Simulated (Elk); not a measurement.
# Al3Cu2 (P-3m1) in Elk: settings compared

One crystal, Al3Cu2, is run at these levels: PBEsol, LDA; tasks: band structure.

All numbers are computed with Elk 11.2.3 (patched build); they aren't measurements. Logs are shortened: lines on timing, memory, paths and dates and some standing lists are left out, and cuts for length are marked.

### 1 The structure

Symmetry: P-3m1, No. 164, trigonal system. Conventional cell: a = 4.092 Å, b = 4.092 Å, c = 4.993 Å, α = 90.00°, β = 90.00°, γ = 120.00°. Around Cu (site symmetry 3m) lie 8 Al at 2.44 to 2.55 Å. Al (site symmetry 3m) is surrounded by 5 Cu at 2.44 to 2.55 Å and 3 Al at 2.80 Å. Around Al (site symmetry -3m) lie 6 Cu at 2.49 Å.

The cell comes from a database or a generator and needn't be the stable form of this composition.

### 2 Band structure, PBEsol

Input file elk.in:

```
tasks
  0
  21

xctype
  22

rgkmax
  8.0

gmaxvr
  14.0

lmaxapw
  10

lmaxo
  10

nrmtscf
  1.5

nempty
  8

epspot
  1e-06

epsengy
  1e-05

maxscl
  120

stype
  3

swidth
  0.001837466

tforce
  .true.

plot1d
  8 80
  0.0 0.0 0.0
  0.5 0.0 0.0
  0.3333333333 0.3333333333 0.0
  0.0 0.0 0.0
  0.0 0.0 0.5
  0.5 0.0 0.5
  0.3333333333 0.3333333333 0.5
  0.0 0.0 0.5

sppath
  './'

avec
  7.73266790877 0.00000000000 0.00000000000
  -3.86633395438 6.69668684797 0.00000000000
  0.00000000000 0.00000000000 9.43498434387

atoms
  2
  'Cu.in'
  2
  0.6666666667 0.3333333333 0.1604878700   0.000 0.000 0.000
  0.3333333333 0.6666666667 0.8395121300   0.000 0.000 0.000
  'Al.in'
  3
  0.6666666667 0.3333333333 0.6500746500   0.000 0.000 0.000
  0.3333333333 0.6666666667 0.3499253500   0.000 0.000 0.000
  0.0000000000 0.0000000000 0.0000000000   0.000 0.000 0.000

ngridk
  8 8 6
```

Input file Cu.in:

```
 'Cu'                                       : spsymb
 'copper'                                   : spname
  -29.0000                                  : spzn
   115837.2717                              : spmass
  0.371391E-06    2.2500    42.9740    500    : rminsp, rmt, rmaxsp, nrmt
  10                                        : nstsp
   1   0   1   2.00000  T                   : nsp, lsp, ksp, occsp, spcore
   2   0   1   2.00000  T
   2   1   1   2.00000  T
   2   1   2   4.00000  T
   3   0   1   2.00000  T
   3   1   1   2.00000  F
   3   1   2   4.00000  F
   3   2   2   4.00000  F
   3   2   3   6.00000  F
   4   0   1   1.00000  F
   1                                        : apword
    0.1500   0  F                           : apwe0, apwdm, apwve
   0                                        : nlx
   5                                        : nlorb
   0   2                                    : lorbl, lorbord
    0.1500   0  F                           : lorbe0, lorbdm, lorbve
    0.1500   1  F
   1   2                                    : lorbl, lorbord
    0.1500   0  F                           : lorbe0, lorbdm, lorbve
    0.1500   1  F
   2   2                                    : lorbl, lorbord
    0.1500   0  F                           : lorbe0, lorbdm, lorbve
    0.1500   1  F
   1   2                                    : lorbl, lorbord
    0.1500   0  F                           : lorbe0, lorbdm, lorbve
   -2.6152   0  T
   2   2                                    : lorbl, lorbord
    0.1500   0  F                           : lorbe0, lorbdm, lorbve
   -0.1918   0  T
```

Input file Al.in:

```
 'Al'                                       : spsymb
 'aluminium'                                : spname
  -13.0000                                  : spzn
   49184.33496                              : spmass
  0.554700E-06    2.0700    55.3437    400    : rminsp, rmt, rmaxsp, nrmt
   6                                        : nstsp
   1   0   1   2.00000  T                   : nsp, lsp, ksp, occsp, spcore
   2   0   1   2.00000  T
   2   1   1   2.00000  F
   2   1   2   4.00000  F
   3   0   1   2.00000  F
   3   1   1   1.00000  F
   1                                        : apword
    0.1500   0  F                           : apwe0, apwdm, apwve
   0                                        : nlx
  4    : nlorb
   0   2                                    : lorbl, lorbord
    0.1500   0  F                           : lorbe0, lorbdm, lorbve
    0.1500   1  F
   1   2                                    : lorbl, lorbord
    0.1500   0  F                           : lorbe0, lorbdm, lorbve
    0.1500   1  F
   1   2                                    : lorbl, lorbord
    0.1500   0  F                           : lorbe0, lorbdm, lorbve
   -2.5562   0  T
   2   2
    0.3000   0  F
    0.3000   1  F
```

Potentials or basis: APW+lo.

Started as:

```console
OMP_NUM_THREADS=8 elk
```

INFO.OUT:

```text
┌─────────────────────────┐
│ Elk code version 11.2.3 │
└─────────────────────────┘

All units are atomic (Hartree, Bohr, etc.)

┌─────────────────────────────────────────────────┐
│ Ground-state run starting from atomic densities │
└─────────────────────────────────────────────────┘

Lattice vectors :
   7.732667909       0.000000000       0.000000000
  -3.866333954       6.696686848       0.000000000
   0.000000000       0.000000000       9.434984344

Reciprocal lattice vectors :
  0.8125507757      0.4691264091      -0.000000000
   0.000000000      0.9382528181       0.000000000
   0.000000000      -0.000000000      0.6659454937

Unit cell volume      :    488.5742048
Brillouin zone volume :   0.5077022303

Muffin-tin inner radius fraction :   0.1000000000E-01

Nuclei treated as point charges

Species : 1 (Cu)
 parameters loaded from : Cu.in
 name : copper
 nuclear charge    :   -29.00000000
 electronic charge :    29.00000000
 atomic mass :    115837.2717
 muffin-tin radius :    2.250000000
 number of radial points in muffin-tin :    749
 inner part over the whole radius :   0.9997995707E-02
 number on inner part of muffin-tin    :    534
 approximate nuclear radius :   0.7406004541E-04
 number of mesh points to nuclear radius :    267
 atomic positions (lattice), magnetic fields (Cartesian) :
  1 :   0.16666667  0.33333333  0.16048787    0.00000000  0.00000000  0.00000000
  2 :  -0.16666667 -0.33333333 -0.16048787    0.00000000  0.00000000  0.00000000

Species : 2 (Al)
 parameters loaded from : Al.in
 name : aluminium
 nuclear charge    :   -13.00000000
 electronic charge :    13.00000000
 atomic mass :    49184.33496
 muffin-tin radius :    2.070000000
 number of radial points in muffin-tin :    597
 inner part over the whole radius :   0.9907836805E-02
 number on inner part of muffin-tin    :    420
 approximate nuclear radius :   0.5839653600E-04
 number of mesh points to nuclear radius :    195
 atomic positions (lattice), magnetic fields (Cartesian) :
  1 :   0.16666667  0.33333333 -0.34992535    0.00000000  0.00000000  0.00000000
  2 :  -0.16666667 -0.33333333  0.34992535    0.00000000  0.00000000  0.00000000
  3 :   0.50000000  0.00000000  0.00000000    0.00000000  0.00000000  0.00000000

Total number of atoms per unit cell :    5
Total muffin-tin volume :    206.8863546
 ratio of muffin-tin to unit cell volume :   0.4234491969

Spin treatment :
 spin-unpolarised

Number of Bravais lattice symmetries :   24
Number of crystal symmetries         :   12
Crystal has inversion symmetry
Real symmetric eigensolver will be used

k-point grid :      8     8     6
k-point offset :    0.000000000       0.000000000       0.000000000
k-point set is reduced with full crystal symmetry group
Total number of k-points :       50

Muffin-tin radius times maximum |G+k| :    8.000000000
 using average radius
Maximum |G+k| for APW functions       :    3.734827264
Maximum (1/2)|G+k|²                   :    6.974467347
Maximum |G| for potential and density :    14.00000000
Constant for pseudocharge density :    8
 order of it for each species :   15  15
 order of it for pair densities of each species (exact exchange by exxq0 0: 19) :   14  12
Radial integration step length :    1

G-vector grid sizes :     35    35    45
Number of G-vectors :    22651

Maximum angular momentum used for
 APW functions            :   10
 outer part of muffin-tin :   10
 inner part of muffin-tin :    2

Total nuclear charge    :   -97.00000000
Total core charge       :    36.00000000
Total valence charge    :    61.00000000
Total excess charge     :    0.000000000
Total electronic charge :    97.00000000

Effective Wigner radius, rₛ :    1.063383858

Number of empty states         :     40
Total number of valence states :     71
Total number of core states    :     36

Third-order local-orbitals added for an l without core states : T
Total number of local-orbitals :    104

Exchange-correlation functional :     22     0     0
 PBEsol, Phys. Rev. Lett. 100, 136406 (2008)
 gradient requirement :    1
 generalised gradient approximation (GGA)

Smearing type :    3
[... 16 lines left out ...]

Energies :
 Fermi                       :     0.25650111489241
 sum of occupied eigenvalues :     -2281.2272362661
 electron kinetic            :      4061.0098993630
 core electron kinetic       :      3535.3420043935
 Coulomb                     :     -7910.4413596508
 Coulomb potential           :     -6155.6146924853
 nuclear-nuclear             :     -610.45278999932
 electron-nuclear            :     -8460.6879297674
 Madelung                    :     -4832.6340134082
 xc potential                :     -186.62244314381
 exchange                    :     -179.23068429313
 correlation                 :     -4.9211506130263
 electron entropic           :    -0.41289936373314E-03
 total energy                :     -4033.5837080933

Density of states at Fermi energy :    37.10894066
 (states/Hartree/unit cell)
[... 6 lines left out ...]
Charges :
 core                        :    36.00000000
 valence                     :    61.00000000
 interstitial                :    9.106021134
 muffin-tins (core leakage)
  species : 1 (Cu)
   atom 1                    :    27.17036929     (  0.4264265539E-03)
   atom 2                    :    27.17036929     (  0.4264265539E-03)
  species : 2 (Al)
   atom 1                    :    11.17187417     (  0.9913033296E-03)
   atom 2                    :    11.17187417     (  0.9913033296E-03)
   atom 3                    :    11.20949195     (  0.9952467854E-03)
 total in muffin-tins        :    87.89397887
 total calculated charge     :    96.99616697
 total charge                :    97.00000000
 error                       :   0.3833031953E-02

┌─────────────────┐
│ Loop number : 2 │
└─────────────────┘

Energies :
 Fermi                       :     0.25343974813405
 sum of occupied eigenvalues :     -2281.7033411502
 electron kinetic            :      4062.9367420826
 core electron kinetic       :      3535.0246897702
 Coulomb                     :     -7912.9762168299
 Coulomb potential           :     -6153.5300151625
 nuclear-nuclear             :     -610.45278999932
 electron-nuclear            :     -8467.8546796150
 Madelung                    :     -4836.2112092487
 xc potential                :     -191.11006807026
 exchange                    :     -179.46326748712
 correlation                 :     -4.9236440109588
 electron entropic           :    -0.38768579399057E-03
 total energy                :     -4034.4267739312

Density of states at Fermi energy :    34.97495344
 (states/Hartree/unit cell)
[... 6 lines left out ...]
Charges :
 core                        :    36.00000000
 valence                     :    61.00000000
 interstitial                :    8.988305660
 muffin-tins (core leakage)
  species : 1 (Cu)
   atom 1                    :    27.25388692     (  0.4225025823E-03)
   atom 2                    :    27.25388692     (  0.4225025823E-03)
  species : 2 (Al)
   atom 1                    :    11.15550732     (  0.9912309383E-03)
   atom 2                    :    11.15550732     (  0.9912309383E-03)
   atom 3                    :    11.19290586     (  0.9952120002E-03)
 total in muffin-tins        :    88.01169434
 total calculated charge     :    96.99617506
 total charge                :    97.00000000
 error                       :   0.3824937331E-02

RMS change in Kohn-Sham potential (target) :   0.6152384695     (  0.1000000000E-05)
Absolute change in total energy (target)   :   0.8430658379     (  0.1000000000E-04)

[... 14 loops left out; their totals and residuals stand in TOTENERGY.OUT and RMSDVS.OUT ...]

┌──────────────────┐
│ Loop number : 17 │
└──────────────────┘

Energies :
 Fermi                       :     0.28916670040883
 sum of occupied eigenvalues :     -2282.3777712866
 electron kinetic            :      4091.9368676948
 core electron kinetic       :      3535.3179004279
 Coulomb                     :     -7939.3912390669
 Coulomb potential           :     -6129.5498386110
 nuclear-nuclear             :     -610.45278999932
 electron-nuclear            :     -8544.7540748932
 Madelung                    :     -4874.6163197614
 xc potential                :     -244.76480037040
 exchange                    :     -182.05075344673
 correlation                 :     -4.9531910411300
 electron entropic           :    -0.31339886460650E-03
 total energy                :     -4034.4586292589

Density of states at Fermi energy :    27.99945217
 (states/Hartree/unit cell)
[... 6 lines left out ...]
Charges :
 core                        :    36.00000000
 valence                     :    61.00000000
 interstitial                :    7.798377256
 muffin-tins (core leakage)
  species : 1 (Cu)
   atom 1                    :    28.07809662     (  0.3690577809E-03)
   atom 2                    :    28.07809662     (  0.3690577809E-03)
  species : 2 (Al)
   atom 1                    :    11.00697881     (  0.9481398602E-03)
   atom 2                    :    11.00697881     (  0.9481398602E-03)
   atom 3                    :    11.03147189     (  0.9529664296E-03)
 total in muffin-tins        :    89.20162274
 total calculated charge     :    96.99641129
 total charge                :    97.00000000
 error                       :   0.3588706661E-02

RMS change in Kohn-Sham potential (target) :   0.1055879788E-06 (  0.1000000000E-05)
Absolute change in total energy (target)   :   0.6121734259E-05 (  0.1000000000E-04)

Convergence targets achieved

┌──────────────────┐
│ Loop number : 18 │
└──────────────────┘

Energies :
 Fermi                       :     0.28916673083828
 sum of occupied eigenvalues :     -2282.3777673675
 electron kinetic            :      4091.9368671365
 core electron kinetic       :      3535.3179016350
 Coulomb                     :     -7939.3912350628
 Coulomb potential           :     -6129.5498419658
 nuclear-nuclear             :     -610.45278999932
 electron-nuclear            :     -8544.7540635505
 Madelung                    :     -4874.6163140800
 xc potential                :     -244.76479253822
 exchange                    :     -182.05075307138
 correlation                 :     -4.9531910352462
 electron entropic           :    -0.31339879779395E-03
 total energy                :     -4034.4586254318

Density of states at Fermi energy :    27.99944571
 (states/Hartree/unit cell)
[... 6 lines left out ...]
Charges :
 core                        :    36.00000000
 valence                     :    61.00000000
 interstitial                :    7.798377398
 muffin-tins (core leakage)
  species : 1 (Cu)
   atom 1                    :    28.07809652     (  0.3690577893E-03)
   atom 2                    :    28.07809652     (  0.3690577893E-03)
  species : 2 (Al)
   atom 1                    :    11.00697884     (  0.9481398603E-03)
   atom 2                    :    11.00697884     (  0.9481398603E-03)
   atom 3                    :    11.03147188     (  0.9529664263E-03)
 total in muffin-tins        :    89.20162260
 total calculated charge     :    96.99641129
 total charge                :    97.00000000
 error                       :   0.3588706675E-02

┌──────────────────────────────┐
│ Self-consistent loop stopped │
└──────────────────────────────┘

Warning : core states of species 1 leak from the muffin-tin :   0.3690577893E-03

Warning : core states of species 2 leak from the muffin-tin :   0.9529664263E-03

Wrote STATE.OUT

Warning : forces can be off the total's slope at a low rgkmax or by a GGA

Forces :
 species :    1 (Cu)
  atom :    1
   Hellmann-Feynman          :     0.00000000    0.00000000    0.19342493
   IBS                       :    -0.00000000   -0.00000000   -0.19462526
   total force               :     0.00000000   -0.00000000   -0.00120033
   total magnitude           :     0.00120033
  atom :    2
   Hellmann-Feynman          :    -0.00000000   -0.00000000   -0.19342493
   IBS                       :     0.00000000    0.00000000    0.19462526
   total force               :     0.00000000   -0.00000000    0.00120033
   total magnitude           :     0.00120033
 species :    2 (Al)
  atom :    1
   Hellmann-Feynman          :    -0.00000000    0.00000000   -0.03530486
   IBS                       :     0.00000000    0.00000000    0.03436861
   total force               :    -0.00000000    0.00000000   -0.00093625
   total magnitude           :     0.00093625
  atom :    2
   Hellmann-Feynman          :    -0.00000000   -0.00000000    0.03530486
   IBS                       :     0.00000000    0.00000000   -0.03436861
   total force               :     0.00000000   -0.00000000    0.00093625
   total magnitude           :     0.00093625
  atom :    3
   Hellmann-Feynman          :    -0.00000000   -0.00000000    0.00000000
   IBS                       :     0.00000000    0.00000000   -0.00000000
   total force               :     0.00000000   -0.00000000   -0.00000000
   total magnitude           :     0.00000000
```

It took 55 s on 8 threads of Arm Neoverse V1, shared host; peak memory 0.69 GiB.

Results:

* Free energy: -109783.2120 eV
* Largest force: 0.062 eV/Å
* Band gap along the path: none (metal or under the smearing width)
* Density of states at the Fermi level: 1.03 states/eV per cell

Forces in eV/Å, atoms in the order of the input:
```
Cu   0.000  0.000 -0.062
Cu   0.000  0.000  0.062
Al   0.000  0.000 -0.048
Al   0.000  0.000  0.048
Al   0.000  0.000  0.000
```

Levels at the corners of the path, in eV from the Fermi level:
```tsv
point	band 26	band 27	band 28	band 29	band 30	band 31	band 32	band 33	band 34	band 35
Γ	-4.07	-3.64	-3.59	-0.16	-0.16	1.38	1.38	2.56	2.92	5.35
M	-4.22	-4.03	-3.03	-2.99	-2.56	-0.76	-0.02	0.40	3.01	3.86
K	-4.33	-4.33	-4.32	-2.15	-2.15	-0.58	0.34	0.34	1.21	4.97
Γ	-4.07	-3.64	-3.59	-0.16	-0.16	1.38	1.38	2.56	2.92	5.35
A	-4.11	-4.11	1.22	1.22	1.34	1.34	1.79	2.47	2.47	2.50
L	-4.26	-4.14	-4.07	-3.47	-1.74	-0.14	0.79	0.98	5.14	5.31
H	-4.10	-4.10	-3.81	-3.75	-3.75	-2.40	4.78	5.16	5.16	6.03
A	-4.11	-4.11	1.22	1.22	1.34	1.34	1.79	2.47	2.47	2.50
```

Caveat: forces at this basis size can be off by some per cent; some core charge leaks from the spheres.

[end of part 1 of 2]
